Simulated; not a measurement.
# SiRh: further runs on the relaxed cell

The task, for SiRh: relax it again with other functionals.

Program: an electronic-structure code. Level of theory: DFT PBE, scalar-relativistic, plane waves, PAW. These are calculated values, not measurements.

1 further run of the same task is left out (set aside as unsound or not needed).

### 1 The structure to begin with

The structure is cubic, space group P2_13 (No. 198). Conventional cell: a = 4.718 Å, b = 4.718 Å, c = 4.718 Å, α = 90.00°, β = 90.00°, γ = 90.00°. Around Si (site symmetry 3) lie 7 Rh at 2.50 to 2.55 Å. Rh (site symmetry 3) has 7 Si at 2.50 to 2.55 Å as nearest neighbours.

As a file:

```cif
data_structure
_symmetry_space_group_name_H-M 'P2_13'
_symmetry_Int_Tables_number 198
_cell_length_a 4.7180
_cell_length_b 4.7180
_cell_length_c 4.7180
_cell_angle_alpha 90.000
_cell_angle_beta 90.000
_cell_angle_gamma 90.000
_cell_volume 105.02
loop_
_atom_site_label
_atom_site_type_symbol
_atom_site_symmetry_multiplicity
_atom_site_Wyckoff_symbol
_atom_site_fract_x
_atom_site_fract_y
_atom_site_fract_z
_atom_site_occupancy
Si1 Si 4 a 0.15811 0.34189 0.65811 1
Rh1 Rh 4 a 0.84773 0.65227 0.34773 1
```

It goes back to an entry of the Materials Project, which need not be the stable form.

It is the result of an earlier relaxation at this level (volume 13.13 Å³/atom; gap on the mesh: none (metal)).

### 2 The cell under PBEsol

input.yaml

```yaml
crystal:
  lattice:
    - [4.7180039178, 0.0, 0.0]
    - [0.0, 4.7180039178, 0.0]
    - [0.0, 0.0, 4.7180039178]
  atoms:
    - { symbol: Si, position: [0.1581130063, 0.3418869937, 0.6581130063] }
    - { symbol: Si, position: [0.3418869937, 0.6581130063, 0.1581130063] }
    - { symbol: Si, position: [0.6581130063, 0.1581130063, 0.3418869937] }
    - { symbol: Si, position: [0.8418869937, 0.8418869937, 0.8418869937] }
    - { symbol: Rh, position: [0.8477321484, 0.6522678516, 0.3477321484] }
    - { symbol: Rh, position: [0.6522678516, 0.3477321484, 0.8477321484] }
    - { symbol: Rh, position: [0.3477321484, 0.8477321484, 0.6522678516] }
    - { symbol: Rh, position: [0.1522678516, 0.1522678516, 0.1522678516] }
basis:
  ecutwfc: 420
kpoints:
  mp_grid: { grid: [8, 8, 8] }
hamiltonian:
  xc: pbesol
scf:
  occupations: { method: gaussian, width: 0.1 }
output:
  forces: true
  stress: true
  eigenvalues: true
relax:
  adjacent_minimum: "off"
  f_tol: 0.005
  max_steps: 50
  cell: { stress_tol: 0.05 }
```

On the command line:

```bash
> dft run input.yaml --threads 2 --pin off --max-ram 5120MiB --backend cpu --events-out ev --progress --plain --runs-dir out
```

What it wrote:

```text
Warning: RAYON_NUM_THREADS=2 ignored (pool sized by the plan → 2); use --threads N
Engine: dft, aarch64-unknown-linux-gnu
Pseudopotentials: kind: paw
Pseudopotential: Si, paw, valence charge 4, recommended cutoff 420 eV (normal), Si.paw
Pseudopotential: Rh, paw, valence charge 17, recommended cutoff 420 eV (normal), Rh.paw
Functional definition: PBEsol
  exchange = pbesol_x
  correlation = pbesol_c
Crystal: 8 atoms, lattice volume = 105.021 Å³
Basis set: ecut = 420 eV, 2103 PW (Γ), exchange–correlation on 64×64×64 points (8 copies of the dense FFT grid, shifted against one another)
Bands: 51, of which v1, the nominal top of the filled ones, is band 42 counted from 1 (41 counted from 0)
Symmetry: 12 space group operations
Space group: P213 (ITA 198), of the structure as read, at distance tolerance 4.7e-5 Å
k-points: 45 of 512 (time reversal used)
Non-local potential: Si, projectors of the file, l = 0: 2, l = 1: 2, l = 2: 2
Non-local potential: Rh, projectors of the file, l = 0: 3, l = 1: 2, l = 2: 2, l = 3: 1
PAW form: soft (Blöchl's): semilocal exchange-correlation on the pseudo side does not see the compensation charge
PAW frozen core: Si, regenerated for the run's functional, and the local potential with it (the file was generated under x = pbe(κ = 0.804, μ = 0.2195149727645171), c = pbe(β = 0.06672455060314922))
PAW frozen core: Rh, regenerated for the run's functional, and the local potential with it (the file was generated under x = pbe(κ = 0.804, μ = 0.2195149727645171), c = pbe(β = 0.06672455060314922))
PAW one-centre angular grid: Si, 110 points (default); XC on 64 Gauss nodes
PAW one-centre angular grid: Rh, 590 points (default); XC on 64 Gauss nodes
Initial density: superposition of atomic densities (neutral atoms: chi_scale 0, normalization atom), corrected by the library's trained network
Initial wavefunctions: pseudopotential atomic-orbital guess
Functional: x = pbesol(κ = 0.804, μ = 0.12345679012345678), c = pbesol(β = 0.046)
SCF iter   1: F=—  HF=-27847.978929 eV  |F-HF|=—  |Δ(HF+E_count)|=         —  Δρ=8.62e-3  dr2=4.33e-2  ethr=1.77e-3  ⟨swp⟩=7.0  Hψ=8922  notcnv=0  defer=4
preconditioner: auto → Kerker (q_TF=auto, 2.629 Å⁻¹)  [metal: Δε(μ)=0.012 eV  Ē_g=7.392 eV  σ=0.100 eV  W_gap=0.07  n_scr=26 (ndim 8)  ℏωp=26.1 eV  f_vac=0.000  D(μ)=0.93/eV (n_scr^D=0)]
SCF iter   2: F=—  HF=-27847.972191 eV  |F-HF|=—  |Δ(HF+E_count)|=   6.74e-3  Δρ=4.20e-3  dr2=8.72e-3  ethr=5.16e-5  ⟨swp⟩=2.3  Hψ=3843  notcnv=0  defer=5
SCF iter   3: F=—  HF=-27847.970778 eV  |F-HF|=—  |Δ(HF+E_count)|=   1.41e-3  Δρ=7.77e-4  dr2=4.75e-4  ethr=1.04e-5  ⟨swp⟩=2.0  Hψ=3003  notcnv=0  defer=5
SCF iter   4: F=—  HF=-27847.970709 eV  |F-HF|=—  |Δ(HF+E_count)|=   6.90e-5  Δρ=2.07e-4  dr2=3.99e-5  ethr=5.66e-7  ⟨swp⟩=2.1  Hψ=3323  notcnv=0  defer=5
SCF iter   5: F=—  HF=-27847.970732 eV  |F-HF|=—  |Δ(HF+E_count)|=   2.27e-5  Δρ=2.94e-5  dr2=1.15e-6  ethr=4.76e-8  ⟨swp⟩=2.0  Hψ=3236  notcnv=0  defer=5
SCF iter   6: F=-27847.970731 eV  HF=-27847.970731 eV  |F-HF|=2.10e-8  |Δ(HF+E_count)|=   4.04e-7  Δρ=6.50e-6  dr2=4.52e-8  ethr=1.19e-10  ⟨swp⟩=9.2  Hψ=9562  notcnv=0
SCF 1 converged in 6 iterations: F = -27847.970731 eV  dr2 = 4.52e-8
relax step   1: F+E_penalty+E_count = -27847.97073112 eV  Δ(F+E_penalty+E_count) = +0.000e0 eV  max|allowed force component| = 1.794e-2 eV/Å  Δτ_max = 0.0000 Å  P = -6.764 GPa  Ω = 105.021 Å³  (6 SCF iters, dr2 threshold 1.00e-7 eV, accepted)
Crystal: 8 atoms, lattice volume = 101.365 Å³
Basis set: ecut = 420 eV, 1935 PW (Γ), exchange–correlation on 64×64×64 points (8 copies of the dense FFT grid, shifted against one another)
Initial density: handed on by an earlier stage of this run
Initial wavefunctions: those handed on with the density
iter 1 solved again at ethr=4.95e-5 eV; its pass at ethr=3.10e-3 eV (dr2=4.16e-2 eV) is discarded
SCF iter   1: F=—  HF=-27848.041760 eV  |F-HF|=—  |Δ(HF+E_count)|=         —  Δρ=5.06e-3  dr2=3.78e-2  ethr=4.95e-5  ⟨swp⟩=1.1  Hψ=10461  notcnv=0
preconditioner: auto → Kerker (q_TF=auto, 2.644 Å⁻¹)  [metal: Δε(μ)=0.015 eV  Ē_g=7.672 eV  σ=0.100 eV  W_gap=0.08  n_scr=26 (ndim 8)  ℏωp=26.6 eV  f_vac=0.000  D(μ)=0.89/eV (n_scr^D=0)]
SCF iter   2: F=—  HF=-27848.035453 eV  |F-HF|=—  |Δ(HF+E_count)|=   6.31e-3  Δρ=2.36e-3  dr2=8.30e-3  ethr=4.50e-5  ⟨swp⟩=1.0  Hψ=2295  notcnv=0
SCF iter   3: F=—  HF=-27848.033944 eV  |F-HF|=—  |Δ(HF+E_count)|=   1.51e-3  Δρ=4.91e-4  dr2=1.61e-4  ethr=9.88e-6  ⟨swp⟩=2.0  Hψ=3029  notcnv=0
SCF iter   4: F=—  HF=-27848.033943 eV  |F-HF|=—  |Δ(HF+E_count)|=   1.72e-6  Δρ=1.05e-4  dr2=1.63e-5  ethr=1.92e-7  ⟨swp⟩=2.9  Hψ=3875  notcnv=0
iter 5 did not close the SCF: its close was put off for the readings that it lacked (scf_convergence_deferred on its scf_iter line)
SCF iter   5: F=-27848.033940 eV  HF=-27848.033940 eV  |F-HF|=3.63e-7  |Δ(HF+E_count)|=   2.72e-6  Δρ=2.29e-5  dr2=5.26e-7  ethr=1.94e-8  ⟨swp⟩=2.0  Hψ=3196  notcnv=0
SCF iter   6: F=-27848.033940 eV  HF=-27848.033940 eV  |F-HF|=5.00e-9  |Δ(HF+E_count)|=   1.37e-7  Δρ=3.15e-6  dr2=1.09e-8  ethr=6.26e-10  ⟨swp⟩=3.1  Hψ=8514  notcnv=0
SCF 2 converged in 6 iterations: F = -27848.033940 eV  dr2 = 1.09e-8
relax step   2: F+E_penalty+E_count = -27848.03393977 eV  Δ(F+E_penalty+E_count) = -6.321e-2 eV  max|allowed force component| = 1.475e-2 eV/Å  Δτ_max = 0.0027 Å  P = +1.638 GPa  Ω = 101.365 Å³  energy of the carried Pulay correction = +1.567e-3 eV  (6 SCF iters, dr2 threshold 8.00e-7 eV, accepted)
Crystal: 8 atoms, lattice volume = 102.057 Å³
iter 1 solved again at ethr=1.44e-6 eV; its pass at ethr=3.10e-3 eV (dr2=1.21e-3 eV) is discarded
SCF iter   1: F=—  HF=-27848.037272 eV  |F-HF|=—  |Δ(HF+E_count)|=         —  Δρ=9.70e-4  dr2=1.39e-3  ethr=1.44e-6  ⟨swp⟩=2.0  Hψ=9939  notcnv=0
preconditioner: auto → Kerker (q_TF=auto, 2.641 Å⁻¹)  [metal: Δε(μ)=0.015 eV  Ē_g=7.630 eV  σ=0.100 eV  W_gap=0.09  n_scr=26 (ndim 8)  ℏωp=26.5 eV  f_vac=0.000  D(μ)=0.91/eV (n_scr^D=0)]
SCF iter   2: F=—  HF=-27848.037044 eV  |F-HF|=—  |Δ(HF+E_count)|=   2.28e-4  Δρ=4.48e-4  dr2=2.93e-4  ethr=1.44e-6  ⟨swp⟩=1.0  Hψ=2335  notcnv=0
SCF iter   3: F=—  HF=-27848.037013 eV  |F-HF|=—  |Δ(HF+E_count)|=   3.11e-5  Δρ=9.22e-5  dr2=6.96e-6  ethr=3.49e-7  ⟨swp⟩=2.1  Hψ=2996  notcnv=0
iter 4 did not close the SCF: its close was put off for the readings that it lacked (scf_convergence_deferred on its scf_iter line)
SCF iter   4: F=-27848.037011 eV  HF=-27848.037011 eV  |F-HF|=1.45e-7  |Δ(HF+E_count)|=   1.40e-6  Δρ=1.34e-5  dr2=2.48e-7  ethr=8.28e-9  ⟨swp⟩=2.2  Hψ=3451  notcnv=0
iter 5 did not close the SCF: its close was put off for the readings that it lacked (scf_convergence_deferred on its scf_iter line)
SCF iter   5: F=-27848.037011 eV  HF=-27848.037011 eV  |F-HF|=3.60e-9  |Δ(HF+E_count)|=   5.70e-8  Δρ=2.91e-6  dr2=7.24e-9  ethr=2.95e-10  ⟨swp⟩=2.4  Hψ=3867  notcnv=0
SCF iter   6: F=-27848.037011 eV  HF=-27848.037011 eV  |F-HF|=1.96e-10  |Δ(HF+E_count)|=   2.46e-9  Δρ=6.68e-7  dr2=4.13e-10  ethr=8.62e-12  ⟨swp⟩=1.0  Hψ=5952  notcnv=0
SCF 3 converged in 6 iterations: F = -27848.037011 eV  dr2 = 4.13e-10
relax step   3: F+E_penalty+E_count = -27848.03701114 eV  Δ(F+E_penalty+E_count) = -3.071e-3 eV  max|allowed force component| = 6.604e-3 eV/Å  Δτ_max = 0.0009 Å  P = -0.092 GPa  Ω = 102.057 Å³  energy of the carried Pulay correction = +1.266e-3 eV  (6 SCF iters, dr2 threshold 8.00e-7 eV, accepted)
[... 12 lines left out ...]
relax step   4: F+E_penalty+E_count = -27848.03704980 eV  Δ(F+E_penalty+E_count) = -3.866e-5 eV  max|allowed force component| = 4.393e-3 eV/Å  Δτ_max = 0.0008 Å  P = -0.076 GPa  Ω = 102.048 Å³  energy of the carried Pulay correction = +1.270e-3 eV  (6 SCF iters, dr2 threshold 2.10e-8 eV, accepted)
[... 11 lines left out ...]
relax step   5: F+E_penalty+E_count = -27848.03709919 eV  Δ(F+E_penalty+E_count) = -4.938e-5 eV  max|allowed force component| = 7.935e-4 eV/Å  Δτ_max = 0.0016 Å  P = -0.001 GPa  Ω = 102.011 Å³  energy of the carried Pulay correction = +1.286e-3 eV  (6 SCF iters, dr2 threshold 1.45e-8 eV, accepted)
Initial wavefunctions: pseudopotential atomic-orbital guess (no wavefunctions were taken with the density)
iter 1 solved again at ethr=2.87e-7 eV; its pass at ethr=3.10e-3 eV (dr2=2.41e-4 eV) is discarded
SCF iter   1: F=—  HF=-27848.035827 eV  |F-HF|=—  |Δ(HF+E_count)|=         —  Δρ=5.05e-5  dr2=3.85e-7  ethr=2.87e-7  ⟨swp⟩=3.0  Hψ=14193  notcnv=0
preconditioner: auto → Kerker (q_TF=auto, 2.641 Å⁻¹)  [metal: Δε(μ)=0.016 eV  Ē_g=7.631 eV  σ=0.100 eV  W_gap=0.09  n_scr=26 (ndim 8)  ℏωp=26.5 eV  f_vac=0.000  D(μ)=0.91/eV (n_scr^D=0)]
SCF iter   2: F=—  HF=-27848.035863 eV  |F-HF|=—  |Δ(HF+E_count)|=   3.53e-5  Δρ=2.57e-5  dr2=8.34e-8  ethr=4.59e-10  ⟨swp⟩=2.3  Hψ=4374  notcnv=0
SCF iter   3: F=—  HF=-27848.035863 eV  |F-HF|=—  |Δ(HF+E_count)|=   7.44e-8  Δρ=4.25e-6  dr2=2.07e-9  ethr=9.93e-11  ⟨swp⟩=3.0  Hψ=4190  notcnv=0
iter 4 did not close the SCF: its close was put off for the readings that it lacked (scf_convergence_deferred on its scf_iter line)
SCF iter   4: F=-27848.035863 eV  HF=-27848.035863 eV  |F-HF|=1.46e-11  |Δ(HF+E_count)|=   3.16e-9  Δρ=3.54e-7  dr2=3.52e-11  ethr=2.47e-12  ⟨swp⟩=3.0  Hψ=4190  notcnv=0
iter 5 did not close the SCF: its close was put off for the readings that it lacked (scf_convergence_deferred on its scf_iter line)
SCF iter   5: F=-27848.035863 eV  HF=-27848.035863 eV  |F-HF|=1.09e-11  |Δ(HF+E_count)|=  3.27e-11  Δρ=6.27e-8  dr2=3.26e-12  ethr=1.00e-12  ⟨swp⟩=1.0  Hψ=2295  notcnv=0
iter 6 did not close the SCF: its close was put off for the readings that it lacked (scf_convergence_deferred on its scf_iter line)
SCF iter   6: F=-27848.035863 eV  HF=-27848.035863 eV  |F-HF|=1.46e-11  |Δ(HF+E_count)|=    0.00e0  Δρ=1.62e-8  dr2=1.00e-13  ethr=1.00e-12  ⟨swp⟩=1.0  Hψ=2295  notcnv=0
iter 7 did not close the SCF: its close was put off for the readings that it lacked (scf_convergence_deferred on its scf_iter line)
SCF iter   7: F=-27848.035863 eV  HF=-27848.035863 eV  |F-HF|=7.28e-12  |Δ(HF+E_count)|=    0.00e0  Δρ=5.20e-9  dr2=1.50e-14  ethr=1.00e-12  ⟨swp⟩=1.0  Hψ=2295  notcnv=0
SCF iter   8: F=-27848.035863 eV  HF=-27848.035863 eV  |F-HF|=3.64e-12  |Δ(HF+E_count)|=  7.28e-12  Δρ=1.63e-9  dr2=1.19e-15  ethr=1.00e-12  ⟨swp⟩=1.1  Hψ=4847  notcnv=0
SCF 6 converged in 8 iterations: F = -27848.035863 eV  dr2 = 1.19e-15
relax step   6: F+E_penalty+E_count = -27848.03586274 eV  Δ(F+E_penalty+E_count) = +1.236e-3 eV  max|allowed force component| = 7.687e-4 eV/Å  Δτ_max = 0.0000 Å  P = -0.003 GPa  Ω = 102.011 Å³  stress off target by 2.55e-3 GPa  SCF on the basis re-selected at this cell (its energy is not comparable with the rows above)  (8 SCF iters)
basis re-selected at this cell: Δ(F+E_penalty+E_count) = +1.236e-3 eV, ΔP = -0.002 GPa vs the last step (what re-selecting the basis moved, of the pressure what is left beyond the Pulay correction that the steps carried, after the strain that the cell walked since its last selection, with what the two solves' SCF thresholds leave and, on support functions, any second-order correction that the steps lacked; it is no measure of the basis error at this ecutwfc). This SCF's stress stands 2.55e-3 GPa from its target on what of the cell is left free (relax.cell.stress_tol is 5.00e-2 GPa) and its largest allowed force component is 7.69e-4 eV/Å (relax.f_tol is 5.00e-3 eV/Å): within both
SCF converged after 8 iterations
Free energy (F): -27848.035863 eV
Harris-Foulkes:  -27848.035863 eV  (|F-HF|=3.64e-12)
Internal energy: -27848.031334 eV  (E = F + TS)
E sigma→0 (E₀):  -27848.033598 eV
Entropy (-TS):   -0.004529 eV (-0.566 meV/atom)
Fermi energy:    18.457208 eV
--- Per-component energies (eV) ---
  E_band       = -434.761919
  E_kinetic    = 2487.414983
  E_local      = -8370.566316  (includes V_loc(G=0)·N_el)
  E_nonlocal   = 1523.394057
  E_hartree    = 3171.698522
  E_xc         = -1114.519958
  E_vxc        = -1317.135254  (∫ρ·V_xc dr)
  E_paw        = -16093.691061  (= ΣΔE_a)
  E_vpaw       = -1101.269722  (= ΣTr[D̂ρ^β])
  E_aug_tail   = 0.003286  (compensation charges beyond the density's cutoff)
  E_ewald      = -9452.995887
  E_core_change = 1.231041  (= ΣΔE_core)
  E_smearing   = -0.004529  (= −TS)
  E_closure    = -0.000000  (closes the sum)
  Σ components = -27848.035863   (vs F -27848.035863, Δ=0.00e0)
--- Forces (eV/Å), atoms counted from 1 ---
  atom   1  Si     0.00076875    -0.00076875     0.00076875
  atom   2  Si    -0.00076875     0.00076875     0.00076875
  atom   3  Si     0.00076875     0.00076875    -0.00076875
  atom   4  Si    -0.00076875    -0.00076875    -0.00076875
  atom   5  Rh    -0.00004939     0.00004939    -0.00004939
  atom   6  Rh     0.00004939    -0.00004939    -0.00004939
  atom   7  Rh    -0.00004939    -0.00004939     0.00004939
  atom   8  Rh     0.00004939     0.00004939     0.00004939
  max |Σ_I F_I| component: 1.21e-16 eV/Å
--- Stress (GPa, compression-positive) ---
       -0.002546       0.000000       0.000000
        0.000000      -0.002546       0.000000
        0.000000       0.000000      -0.002546
  P = ⅓ Tr σ = -0.0025 GPa (-0.025 kbar)
--- Band table (eV; the first three rows and the last of 45) ---
  k-point 0: bands = ["-60.2855", "-60.2537", "-60.2537", "-60.2537", "-28.3432", "-28.3432", "-28.3432", "-28.2895", "-28.2895", "-28.2895", "-28.2137", "-28.1893", "-28.1893", "-28.1386", "-28.1386", "-28.1386", "5.4488", "9.6106", "9.6106", "9.6106", "12.5525", "12.5525", "12.5525", "13.1918", "13.1918", "13.1918", "13.8499", "14.2426", "14.2426", "14.4774", "14.4774", "14.4774", "15.5472", "15.5472", "15.5472", "16.9743", "16.9743", "16.9933", "16.9933", "16.9933", "18.4859", "18.4859", "18.4859", "20.7697", "20.7697", "20.7697", "21.9238", "21.9238", "22.8489", "22.8489", "22.8489"]
  k-point 1: bands = ["-60.2846", "-60.2574", "-60.2534", "-60.2512", "-28.3539", "-28.3451", "-28.3292", "-28.3073", "-28.2943", "-28.2666", "-28.2172", "-28.1880", "-28.1849", "-28.1414", "-28.1413", "-28.1378", "5.5613", "9.1543", "9.6523", "9.9655", "12.1988", "12.5796", "12.7645", "12.8803", "13.0482", "13.7159", "13.9537", "14.1353", "14.2650", "14.3033", "14.5642", "14.5825", "15.4000", "15.5312", "15.7269", "16.7124", "16.7402", "16.9296", "17.0335", "17.2990", "18.2566", "18.3934", "18.9433", "20.4099", "20.6627", "21.0348", "21.5853", "21.9606", "22.6931", "22.8282", "22.9009"]
  k-point 2: bands = ["-60.2819", "-60.2620", "-60.2526", "-60.2499", "-28.3596", "-28.3497", "-28.3263", "-28.3056", "-28.3040", "-28.2420", "-28.2272", "-28.1853", "-28.1745", "-28.1482", "-28.1458", "-28.1396", "5.8913", "8.5554", "9.7697", "10.2209", "11.8328", "12.5428", "12.7809", "12.8919", "12.9871", "13.9005", "14.0573", "14.1192", "14.2005", "14.4769", "14.6537", "14.6710", "15.2972", "15.5115", "15.8804", "16.2404", "16.5581", "16.7809", "17.1532", "17.3050", "18.1156", "18.1361", "19.5488", "20.1918", "20.4628", "21.0192", "21.2566", "22.0294", "22.7325", "22.8159", "23.1955"]
  k-point 44: bands = ["-60.2616", "-60.2616", "-60.2616", "-60.2616", "-28.3513", "-28.3513", "-28.3513", "-28.3513", "-28.2349", "-28.2349", "-28.2349", "-28.2349", "-28.1421", "-28.1421", "-28.1421", "-28.1421", "9.0491", "9.0491", "9.0491", "9.0491", "11.6839", "11.6839", "11.6839", "11.6839", "13.7086", "13.7086", "13.7086", "13.7086", "14.0893", "14.0893", "14.0893", "14.0893", "16.1554", "16.1554", "16.1554", "16.1554", "16.4143", "16.4143", "16.4143", "16.4143", "17.9628", "17.9628", "17.9628", "17.9628", "22.6501", "22.6501", "22.6501", "22.6501", "23.9748", "23.9748", "23.9748"]
--- Relaxed structure (5 steps of the walk, 5 accepted, 1 SCFs on fresh bases) ---
  F+E_penalty+E_count = -27848.03586274 eV   max|allowed force component| = 7.687e-4 eV/Å   (the final SCF, on the basis selected at the relaxed cell)
  cell:  # Å, volume = 102.0109 Å³
    - [4.672495408206277, -1.283953296258157e-34, -1.5407439555097887e-33]
    - [-5.135813185032629e-34, 4.672495408206277, -2.5679065925163143e-34]
    - [-1.6049416203226963e-33, -2.5679065925163143e-34, 4.672495408206277]
  atoms:
    - { symbol: Si, position: [0.1578398858694536, 0.34216011413054637, 0.6578398858694536] }
    - { symbol: Si, position: [0.34216011413054637, 0.6578398858694536, 0.1578398858694536] }
    - { symbol: Si, position: [0.6578398858694536, 0.1578398858694536, 0.34216011413054637] }
    - { symbol: Si, position: [0.8421601141305465, 0.8421601141305465, 0.8421601141305465] }
    - { symbol: Rh, position: [0.847442066433632, 0.652557933566368, 0.3474420664336321] }
    - { symbol: Rh, position: [0.652557933566368, 0.3474420664336321, 0.847442066433632] }
    - { symbol: Rh, position: [0.3474420664336321, 0.847442066433632, 0.652557933566368] }
    - { symbol: Rh, position: [0.15255793356636796, 0.15255793356636796, 0.15255793356636796] }
```

Wall time 70 s (2 threads of Arm Neoverse V1, shared host); peak memory 0.47 GiB.

Step by step:

```csv
step,energy from step 1 (eV/cell),largest force component (eV/Å),pressure (GPa),volume (Å³)
1,0.0000,0.0179,-6.76,105.02
2,-0.0632,0.0147,1.64,101.37
3,-0.0663,0.0066,-0.09,102.06
4,-0.0663,0.0044,-0.08,102.05
5,-0.0664,0.0008,0.00,102.01
6,-0.0651,0.0008,0.00,102.01
```

Step 1 is the start. Step 6 repeats the geometry before it on a plane-wave basis chosen anew for that cell, so its energy need not be comparable with the rows above.

|  | before | after | change |
| --- | --- | --- | --- |
| a (Å) | 4.718 | 4.672 | -1.0 % |
| b (Å) | 4.718 | 4.672 | -1.0 % |
| c (Å) | 4.718 | 4.672 | -1.0 % |
| volume (Å³/atom) | 13.13 | 12.75 | -2.9 % |
| shortest distance (Å) | 2.497 | 2.476 | -0.9 % |
| space group (0.01 Å) | P2_13 | P2_13 | same |

The run keeps the 12 symmetry operations of the start, so it could not have lowered the symmetry.

(Continued in part 2 of 3.)
